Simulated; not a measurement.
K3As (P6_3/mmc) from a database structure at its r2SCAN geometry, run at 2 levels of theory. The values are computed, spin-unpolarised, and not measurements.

The HSE06 input:
```yaml
crystal:
  lattice:
    - [5.7898580253, 0.0, 0.0]
    - [-2.8949290126, 5.0141641342, 0.0]
    - [0.0, 0.0, 10.2478364383]
  atoms:
    - { symbol: K, position: [0.3333333333, 0.6666666667, 0.9189942788] }
    - { symbol: K, position: [0.6666666667, 0.3333333333, 0.4189942788] }
    - { symbol: K, position: [0.0, 0.0, 0.25] }
    - { symbol: K, position: [0.0, 0.0, 0.75] }
    - { symbol: K, position: [0.3333333333, 0.6666666667, 0.5810057212] }
    - { symbol: K, position: [0.6666666667, 0.3333333333, 0.0810057212] }
    - { symbol: As, position: [0.6666666667, 0.3333333333, 0.75] }
    - { symbol: As, position: [0.3333333333, 0.6666666667, 0.25] }
kpoints:
  mp_grid: { grid: [6, 6, 2] }
  band_path:
    path:
      - [0.0, 0.0, 0.0]
      - [0.5, 0.0, 0.0]
      - [0.3333333333, 0.3333333333, 0.0]
      - [0.0, 0.0, 0.5]
      - [0.5, 0.0, 0.5]
      - [0.3333333333, 0.3333333333, 0.5]
      - [0.0, 0.5, 0.0]
    npoints: 1
hamiltonian:
  xc: hse06
scf:
  occupations: { method: fixed }
  n_extra_bands: 6
output:
  forces: true
  stress: true
  eigenvalues: true
```

Main results, then, where recorded, the levels near the gap in eV from the Fermi energy (columns number the bands from 0), one row a point of the path (Γ, M, K, A, L, H, M):
```
Crystal: 8 atoms, lattice volume = 297.508 Å³
Symmetry: 24 space group operations
Space group: P63/mmc (ITA 194)
```
```
Basis set: ecut = 420 eV, 5831 PW (Γ)
Bands: 48, of which v1, the nominal top of the filled ones, is band 42 counted from 1 (41 counted from 0)
k-points: 14 of 72
Exchange kernel: α = 0.2500, screened, ω = 0.2079 Å⁻¹, Wigner–Seitz truncation, v(0) = 1046.5259 eV·Å³, q-mesh 6×6×2
hybrid outer 1: dexx = +1.893e-2 eV, tail = 9.36e-5 eV
hybrid outer 2: dexx = +9.363e-7 eV, tail = 3.46e-8 eV, Δε = 1.89e-3 eV, ΔF = 6.76e-4 eV/Å
Free energy (F): -18949.356224 eV
Fermi energy:    3.765184 eV
--- Forces (eV/Å), atoms counted from 1 ---
  atom   1  K       0.00000      0.00000      0.01877
  atom   2  K       0.00000      0.00000      0.01877
  atom   3  K       0.00000      0.00000      0.00000
  atom   4  K       0.00000      0.00000      0.00000
  atom   5  K       0.00000      0.00000    -0.01877
  atom   6  K       0.00000      0.00000    -0.01877
  atom   7  As      0.00000      0.00000      0.00000
  atom   8  As      0.00000      0.00000      0.00000
--- Stress (GPa, compression-positive) ---
        0.169142       0.000000       0.000000
        0.000000       0.169142       0.000000
        0.000000       0.000000       0.202395
  P = ⅓ Tr σ = 0.1802 GPa (1.802 kbar)
```
```tsv
band_37	band_38	band_39	band_40	band_41	band_42	band_43	band_44
-0.179	-0.179	-0.063	-0.063	-0.045	0.695	3.168	3.577
-0.897	-0.517	-0.159	-0.042	0.000	2.336	2.443	3.217
-0.585	-0.491	-0.491	-0.298	-0.298	2.472	2.551	3.571
-0.823	-0.121	-0.121	-0.121	-0.121	1.976	1.976	4.080
-1.071	-0.210	-0.210	-0.020	-0.020	2.240	2.240	3.832
-0.740	-0.660	-0.660	-0.007	-0.007	2.504	2.504	3.147
-0.897	-0.517	-0.159	-0.042	0.000	2.336	2.443	3.217
```

With HSE06 the valence top lies at M and the conduction bottom at Γ, 0.69 eV higher; the smallest vertical gap, at Γ, is 0.74 eV.

DDH-PBE0. Against the first input these blocks differ (the band path and keys that only write files left aside):
```yaml
crystal:
  # lattice and atoms as above
  host: atoms
hamiltonian:
  xc:
    exchange: pbe
    correlation: pbe
    exx: { coeff: inverse_dielectric }
```

```
ε∞ on k-mesh 6×6×4 of a primitive cell: xx 7.8821, yy 7.8821, zz 9.9756; 3/Tr ε∞, of that cell with its empty space = 0.1165512685211698
Basis set: ecut = 420 eV, 5831 PW (Γ)
Bands: 48, of which v1, the nominal top of the filled ones, is band 42 counted from 1 (41 counted from 0)
k-points: 14 of 72
Exchange kernel: α = 0.1166, full range, Wigner–Seitz truncation, v(0) = 25996.7240 eV·Å³, q-mesh 6×6×2
hybrid outer 1: dexx = +3.477e-3 eV, tail = 5.35e-6 eV
hybrid outer 2: dexx = +4.346e-8 eV, tail = 1.54e-9 eV, Δε = 6.58e-4 eV, ΔF = 1.00e-4 eV/Å
Free energy (F): -18945.797318 eV
Fermi energy:    3.819071 eV
--- Forces (eV/Å), atoms counted from 1 ---
  atom   1  K       0.00000      0.00000      0.02930
  atom   2  K       0.00000      0.00000      0.02930
  atom   3  K       0.00000      0.00000      0.00000
  atom   4  K       0.00000      0.00000      0.00000
  atom   5  K       0.00000      0.00000    -0.02930
  atom   6  K       0.00000      0.00000    -0.02930
  atom   7  As      0.00000      0.00000      0.00000
  atom   8  As      0.00000      0.00000      0.00000
--- Stress (GPa, compression-positive) ---
        0.326320       0.000000       0.000000
        0.000000       0.326320       0.000000
        0.000000       0.000000       0.355659
  P = ⅓ Tr σ = 0.3361 GPa (3.361 kbar)
```
```tsv
band_37	band_38	band_39	band_40	band_41	band_42	band_43	band_44
-0.181	-0.181	-0.070	-0.070	-0.051	0.652	3.090	3.532
-0.894	-0.523	-0.166	-0.049	0.000	2.320	2.414	3.158
-0.585	-0.494	-0.494	-0.303	-0.303	2.460	2.517	3.502
-0.851	-0.128	-0.128	-0.128	-0.128	1.962	1.962	3.981
-1.066	-0.219	-0.219	-0.024	-0.024	2.223	2.223	3.746
-0.740	-0.662	-0.662	-0.012	-0.012	2.478	2.478	3.094
-0.894	-0.523	-0.166	-0.049	0.000	2.320	2.414	3.158
```

DDH-PBE0 gives an indirect gap of 0.65 eV, from M to Γ; the least direct gap is 0.70 eV at Γ. The mean stress, +0.3 GPa, is small, and the program warns that its thresholds are loose for a hybrid's stress.

Totals of different functionals can't be compared.

The runs are scalar-relativistic, without spin-orbit coupling.

The meshes of the hybrids are coarse, so their gaps aren't converged to the digits shown.

Timing: 6 timed runs behind this (inputs of 8 atoms) took 15 s to 3.5 min of wall time each (median 55 s), on 2 threads of AMD EPYC 7R13 (Zen 3), plus one NVIDIA H100 GPU for 2 of the runs. Among them: PBE band structure, 15 s on 2 threads; PBE relaxation, 17 s on 2 threads; r2SCAN relaxation, 42 s on 2 threads; HSE06 single point, 68 s on one NVIDIA H100 GPU, with 2 threads. The times give a sense of scale, and aren't a controlled comparison. The machines were shared, so the times are rough. The program was a development build.
